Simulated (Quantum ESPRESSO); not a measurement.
Wanted: an ASE script for a Quantum ESPRESSO 7.5 run.

```
Task                : relaxation of cell and atoms
Functional          : PBEsol
Potentials or basis : GBRV 1.5 PBEsol
Cutoff              : 612 eV
Density cutoff      : 4898 eV
k mesh              : 9 × 9 × 7
Occupations         : fermi-dirac, width 0.05 eV
Spin                : no spin polarisation
ASE optimiser       : BFGS
Mixing beta         : 0.5
Most SCF iterations : 120
SCF threshold       : 4e-10 Ry
```

The structure of TiPd lies in POSCAR:

```
TiPd
1.0
    2.8147090400      0.0000000000      0.0000000000
    0.0000000000      2.8147090400      0.0000000000
    0.0000000000      0.0000000000      3.8657642400
Pd Ti
1 1
Direct
    0.5000000000      0.5000000000      0.5000000000
    0.0000000000      0.0000000000      0.0000000000
```

The cell comes from a database or a generator and needn't be the stable form of this composition.

These files were run (other wordings do the same):

run.py

```python
import numpy as np
from ase.calculators.espresso import Espresso, EspressoProfile
from ase.io import read

atoms = read('POSCAR')

input_data = {
    'control': {'calculation': 'scf', 'prefix': 'pwscf', 'outdir': './tmp', 'tprnfor': True, 'tstress': True, 'disk_io': 'low'},
    'system': {'ecutwfc': 45.0, 'ecutrho': 360.0, 'nbnd': 21, 'occupations': 'smearing', 'smearing': 'fd', 'degauss': 0.00367493},
    'electrons': {'conv_thr': 4e-10, 'electron_maxstep': 120, 'mixing_beta': 0.5},
}
pseudopotentials = {'Pd': 'pd_pbesol_v1.4.uspp.F.UPF', 'Ti': 'ti_pbesol_v1.4.uspp.F.UPF'}
profile = EspressoProfile(command='mpirun -n 2 pw.x -nk 2', pseudo_dir='pseudo')
dft = Espresso(profile=profile, input_data=input_data, pseudopotentials=pseudopotentials, kpts=(9, 9, 7), koffset=(0, 0, 0))
atoms.calc = dft

from ase.optimize import BFGS
from ase.filters import FrechetCellFilter
done = BFGS(FrechetCellFilter(atoms), trajectory='opt.traj').run(fmax=0.02, steps=30)
print('converged', done)
print('cell (A)', np.round(atoms.cell.cellpar(), 5))
print(f'energy {atoms.get_potential_energy():.8f} eV')
print('forces (eV/A)')
print(np.round(atoms.get_forces(), 6))
print('stress (eV/A^3, Voigt)')
print(np.round(atoms.get_stress(), 8))
print(f'Fermi level {dft.get_fermi_level():.4f} eV')
```

Potentials or basis: GBRV 1.5 PBEsol.

Launch:

```console
$ OMP_NUM_THREADS=1 python run.py
```

Results of the run:

The relaxed volume is 14.96 Å³/atom, the relaxed cell is a = 2.798 Å, b = 2.798 Å, c = 3.824 Å, α = 90.00°, β = 90.00°, γ = 90.00° and the space group after relaxing (to 0.05 Å) is P4/mmm (No. 123). The energy gained by relaxing is 4.3 meV/atom. The ionic steps are 6, the pressure after relaxing is -0.1 GPa and the band gap on the k mesh is none (metal or under the smearing width).

Run time: 120 s on 2 MPI ranks on Arm Neoverse V1, on a shared host, peak memory 0.2 GiB a rank.
